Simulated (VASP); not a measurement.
# TlBr: single point with optPBE-vdW

The system is TlBr.

```
CELL_PARAMETERS angstrom
0.00000 3.34204 3.34204
3.34204 0.00000 3.34204
3.34204 3.34204 0.00000
ATOMIC_POSITIONS crystal
Tl 0.00000 0.00000 0.00000
Br 0.50000 0.50000 0.50000
```

The cell comes from a database or a generator and needn't be the stable form of this composition.

- Program: VASP 6.6.1
- Task: single point
- Functional: optPBE-vdW
- Potentials or basis: VASP PAW PBE potentials, release 64 (Tl_d, Br)
- Cutoff: 520 eV
- k mesh: 7 × 7 × 7
- Occupations: gaussian, width 0.01 eV
- Spin: no spin polarisation

The pressure is 0.6 GPa and the band gap on the k mesh is 2.46 eV, direct.

Levels at points of the mesh, in eV from the valence-band top:
| k point | band 7 | band 8 | band 9 | band 10 | band 11 | band 12 | band 13 | band 14 |
| --- | --- | --- | --- | --- | --- | --- | --- | --- |
| (0.00, 0.00, 0.00) | -4.10 | -1.46 | -1.46 | -1.46 | 6.24 | 6.24 | 6.24 | 8.32 |

Wall time 68 s on 1 thread of Intel(R) Xeon(R) Platinum 8375C CPU @ 2.90GHz (Ice Lake) (shared host), peak memory 0.47 GiB.

Caveat: the PAW data sets were made with another functional, which shifts forces and pressure a little; spin-orbit coupling is left out, which as a rule narrows the gap of such compounds by several tenths of an eV; an odd mesh through Γ misses points on the zone boundary, where band edges often lie.
